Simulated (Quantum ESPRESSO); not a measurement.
## LiPd under changes of volume

One of the cells (13.697 Å³/atom); the others are scaled copies at fixed shape and fractional positions:

```
Pd Li
1.0
     2.76730    0.00000    0.00000
    -1.38365    2.39655    0.00000
     0.00000    0.00000    4.13060
Pd Li
1 1
Direct
  0.33333 0.66667 0.50000
  0.00000 0.00000 0.00000
```

```yaml
Program: Quantum ESPRESSO 7.5
Functional: PBE
Potentials_or_basis: SSSP 1.3 efficiency PBE
Cutoff: 816 eV
Density_cutoff: 5987 eV
k_mesh: 11 × 11 × 7
Occupations: fermi-dirac, width 0.05 eV
Spin: no spin polarisation
```

```csv
volume (Å³/atom),energy over the lowest point (meV/atom),pressure (GPa)
12.875,?,?
13.149,18.58,6.7
13.423,8.89,4.5
13.697,2.83,2.5
13.971,0.00,0.7
14.245,0.06,-0.9
14.519,2.69,-2.3
```

Task: What does the run at 12.875 Å³/atom give?

Result: Energy over the lowest point 32.35 meV/atom; pressure 9.3 GPa.

Worked out: A Birch-Murnaghan fit of order 3 (a polynomial in V^(-2/3)) to the other rows has its minimum at 14.10 Å³/atom with B0 = V·E''(V) = 82 GPa and B' = 4.9 at fixed shape and positions, which overstates the stiffness. It gives 32.34 meV/atom at 12.875 Å³/atom, against the run's 32.35, and -dE/dV = 9.3 GPa, against 9.3.

Energies are extrapolated to zero smearing.

Timing: 7 timed runs behind this (PBE single point; inputs of 2 atoms) needed 18 to 26 s of wall time each (median 19 s), on one thread of Arm Neoverse V1. Launch command: `OMP_NUM_THREADS=1 pw.x -in pw.in > pw.out`. The hosts were shared with other jobs, which can slow a run.
